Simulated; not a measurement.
## GaAs: the effect of functional

The system is GaAs.

```
As Ga
1.0
    -2.52665    2.68332    1.51395
     2.52665   -2.68332    1.51395
     2.52665    2.68332   -1.51395
As Ga
1 1
Direct
  0.95242 0.95242 0.00000
  0.60206 0.10206 0.50000
```

Measurements of this composition are mostly on another form, of space group No. 216.

The cell isn't the ideal one: volume scaled by 1.06.

Alike in all runs:

* Program: an electronic-structure code
* Task: single point
* Potentials or basis: all-electron LAPW, scalar-relativistic
* Cutoff: 241 eV (chosen from the basis error)
* Basis error allowed: 0.001 eV/atom
* k mesh: 10 × 10 × 10
* Occupations: fermi-dirac, width 0.05 eV
* Spin: no spin polarisation

| functional | pressure (GPa) | largest force (eV/Å) |
| --- | --- | --- |
| LDA | -8.2 | 0.03 |
| PBEsol | -6.7 | 0.03 |
| r2SCAN | ? | ? |

**Question.** What does the run with functional r2SCAN give?

**Answer.** Pressure -5.8 GPa; largest force 0.06 eV/Å.

Wall times with 2 atoms in the input: PBEsol single point, 1.8 min; LDA single point, 2 min; r2SCAN single point, 2 min. They ran on one thread of Arm Neoverse N1. Each time covers all that its run computed. The hosts were shared, and the program was a development build.
